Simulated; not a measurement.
# ScF3: one input, then a changed one

The structure is an experimental refinement, used without relaxation.

First run: DFT, PBE, PAW with the program's default frozen-core files, scalar-relativistic.

Command: `dft run input.yaml --threads 1 --pin off --max-ram 4096MiB --backend cpu --events-out ev --progress --plain --runs-dir out` The run took 26 s on 1 thread of Arm Neoverse V1 (shared host), peak memory 0.35 GiB.

```yaml
crystal:
  lattice:
    - [4.01245, 0.0, 0.0]
    - [0.0, 4.01245, 0.0]
    - [0.0, 0.0, 4.01245]
  atoms:
    - { symbol: Sc, position: [0.0, 0.0, 0.0] }
    - { symbol: F, position: [0.5, 0.0, 0.0] }
    - { symbol: F, position: [0.0, 0.5, 0.0] }
    - { symbol: F, position: [0.0, 0.0, 0.5] }
kpoints:
  mp_grid: { grid: [6, 6, 6] }
  band_path:
    path:
      - [0.0, 0.0, 0.0]
      - [0.0, 0.5, 0.0]
      - [0.5, 0.5, 0.0]
      - [0.0, 0.0, 0.0]
      - [0.5, 0.5, 0.5]
      - [0.0, 0.5, 0.0]
      - [0.5, 0.5, 0.5]
      - [0.5, 0.5, 0.0]
    npoints: 14
scf:
  occupations: { method: fermi_dirac, width: 0.02 }
hamiltonian:
  xc: pbe
  pseudopotentials: { kind: paw }
output:
  forces: true
  stress: true
  eigenvalues: true
  efg: { contact_densities: true }
  populations: true
  bader: true
  dos: { projected: true, de: 0.2, e_range: [-14, 8] }
  write_density: true
  write_potential: true
  elf: true
  volumetric_format: npy
```

Result: converged; pressure 3.66 GPa; gap on the k mesh 6.35 eV; 6 SCF iterations.

The input is then changed:

```diff
@@ -25,6 +25,6 @@
   occupations: { method: fermi_dirac, width: 0.02 }
 hamiltonian:
-  xc: pbe
-  pseudopotentials: { kind: paw }
+  xc: pbesol
+  pseudopotentials: { kind: paw_fr }
 output:
   forces: true
@@ -33,9 +33,6 @@
   efg: { contact_densities: true }
   populations: true
-  bader: true
-  dos: { projected: true, de: 0.2, e_range: [-14, 8] }
-  write_density: true
-  write_potential: true
-  elf: true
-  volumetric_format: npy
+magnetization:
+  noncollinear: true
+  spin_orbit: true
```

(1) What does the second run give?

Results:

(1) It converged; pressure 0.58 GPa; gap on the k mesh 6.28 eV; 9 SCF iterations.
